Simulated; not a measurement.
# Which way does HgO + ZnSe ⇌ HgSe + ZnO run?

Plane-wave DFT with scalar-relativistic PAW potentials, cutoff 500 eV, Γ-centred meshes chosen by cell and gap, Gaussian smearing with energies taken to zero width. Every cell was relaxed (cell and atoms) in a run of its own, within the symmetry of its start. Functional: r2SCAN.

Total energies hold large constants for each element; a whole number of eV per atom of each element is taken off below, which cancels in a balanced reaction.

```tsv
compound	lowest structure computed	structures tried	V (Å³/atom)	gap on mesh (eV)	E (eV per formula unit, common shift removed)
HgO	P3_121	3	16.78	1.74	-0.6041
ZnSe	F-43m	2	22.72	1.87	-1.4986
HgSe	F-43m	2	29.54	0.00	-0.4595
ZnO	P6_3mc	4	11.81	1.24	-2.9265
```

Q: Work out the reaction energy at 0 K.

A: ΔE = E(HgSe) + E(ZnO) − E(HgO) − E(ZnSe) = -1.283 eV, or -124 kJ per mole of reaction (-321 meV/atom). The right side is lower: Hg takes Se and Zn takes O. Pauling's electronegativities (Zn 1.65, Hg 2.0; O 3.44, Se 2.55) would pair Zn with O, the most ionic bond; the result follows that. All four are computed as solids; where they are solids at ordinary conditions entropy changes little. A lower structure that wasn't tried would shift the value, and mixed crystals may lie lower than either side. This functional puts HgO lowest in P3_121, which isn't its usual phase at room temperature.

Spin-orbit coupling is left out, which matters for the bands of heavy elements.

Run times: 4 timed runs behind this (r2SCAN cell relaxation; inputs of 2 to 6 atoms) needed 2.1 to 43 s of wall time each, on 2 to 8 threads of various AMD EPYC and Intel Xeon processors. Launch command of the longest: `dft run input.yaml --threads 2 --pin off --max-ram 5120MiB --backend cpu --events-out ev --progress --plain --runs-dir out`. The hosts were shared, and the program was a development build.
